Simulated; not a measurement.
# YSi2 (C2/c): zero-pressure volume and bulk modulus with RPBE + D4

The task here is to estimate one member of a computed series from the others.

Method: DFT RPBE + D4, scalar-relativistic, plane waves, PAW.

1 further run of the same task is left out (set aside as unsound or not needed). Runs told in other sessions of the task aren't counted.

## The system as given

It takes space group C2/c (No. 15, monoclinic). Conventional cell: a = 5.648 Å, b = 5.659 Å, c = 7.716 Å, α = 90.00°, β = 110.87°, γ = 90.00°. Around Si (site symmetry 1) lie 3 Si at 2.35 to 2.37 Å and 6 Y at 3.04 to 3.14 Å. Y (site symmetry 2) is surrounded by 12 Si at 3.04 to 3.14 Å.

Cell or atoms stand a little off a more symmetric structure (I4_1/amd at a tolerance of 0.3 Å), so results at this geometry aren't those of that ideal crystal.

As a file:

```
Si Y
1.0
     2.82401   -2.82941   -0.00571
     2.82401    2.82941   -0.00571
    -2.73461    0.00000    7.21472
Si Y
4 2
Cartesian
  0.7502 2.1237 4.2190
  2.1632 -2.1237 2.9843
  0.7959 2.1237 6.5916
  2.1175 -2.1237 0.6117
  0.7731 -0.6910 5.4053
  2.1404 0.6910 1.7980
```

At PBE, an earlier run found 0.32 GPa for this cell of 19.201 Å³/atom (6×6×4 mesh), a metal on this mesh.

Set-up of the first run:

The input, input.yaml:

```yaml
crystal:
  lattice:
    - [2.8240126464, -2.8294128803, -0.0057116132]
    - [2.8240126464, 2.8294128803, -0.0057116132]
    - [-2.7346108231, 0.0, 7.214717708]
  atoms:
    - { symbol: Si, position: [0.0409944131, 0.7915761027, 0.5854397204] }
    - { symbol: Si, position: [0.9590055869, 0.2084238973, 0.4145602796] }
    - { symbol: Si, position: [0.2084238973, 0.9590055869, 0.9145602796] }
    - { symbol: Si, position: [0.7915761027, 0.0409944131, 0.0854397204] }
    - { symbol: "Y", position: [0.6221129892, 0.3778870108, 0.75] }
    - { symbol: "Y", position: [0.3778870108, 0.6221129892, 0.25] }
basis:
  ecutwfc: 420
  ecutrho_ratio: 4
kpoints:
  mp_grid: { grid: [6, 6, 4] }
hamiltonian:
  xc: rpbe
  dispersion: d4
scf:
  occupations: { method: gaussian, width: 0.05 }
output:
  forces: true
  stress: true
  eigenvalues: true
relax:
  f_tol: 0.02
  max_steps: 40
  cell: { stress_tol: 0.2, fix: [volume] }
```

Run with:

```bash
$ dft run input.yaml --threads 4 --pin off --max-ram 8192MiB --backend cpu --events-out ev --progress --plain --runs-dir out
```

Among the steps run: At the given cell; Stepping to 18.785 Å³/atom; Stepping to 18.509 Å³/atom; Volume × 0.98 of the new zero; Volume × 1.02 of the new zero; Volume × 0.96 of the new zero; Volume × 1.04 of the new zero.

One of the session's tables, all rows but one given; the rest of the session is left out.

It belongs to the step «Energy and pressure against volume». 

```
volume (Å³/atom)  energy (meV/atom)  pressure (GPa)
          17.769               9.69            4.34
          18.139                  ?               ?
          18.509               0.00            0.01
          18.879               2.16           -1.83
          19.249               8.34           -3.46
```

Estimate the missing values for volume (Å³/atom) = 18.139.

Worked estimate for «energy (meV/atom)». A straight line through the neighbours (17.769, 9.69) and (18.509, 0.00) gives 9.69 + (0.00 − 9.69) × (18.139 − 17.769) / (18.509 − 17.769) = 4.84; a parabola fitted to 3 rows on both sides gives 2.51.

**Answer.** energy (meV/atom): 2.32; pressure (GPa): 2.06. In «energy (meV/atom)» the line misses by +2.52 and the parabola by +0.19.

Cost: 8 of the runs behind this (inputs of 6 atoms) needed 4.5 to 11 s of wall time each (median 5.6 s), on 4 threads of Arm Neoverse V2. Among them: PBE fixed-volume relaxation, 11 s. The hosts were shared with other jobs. The program was a development build.
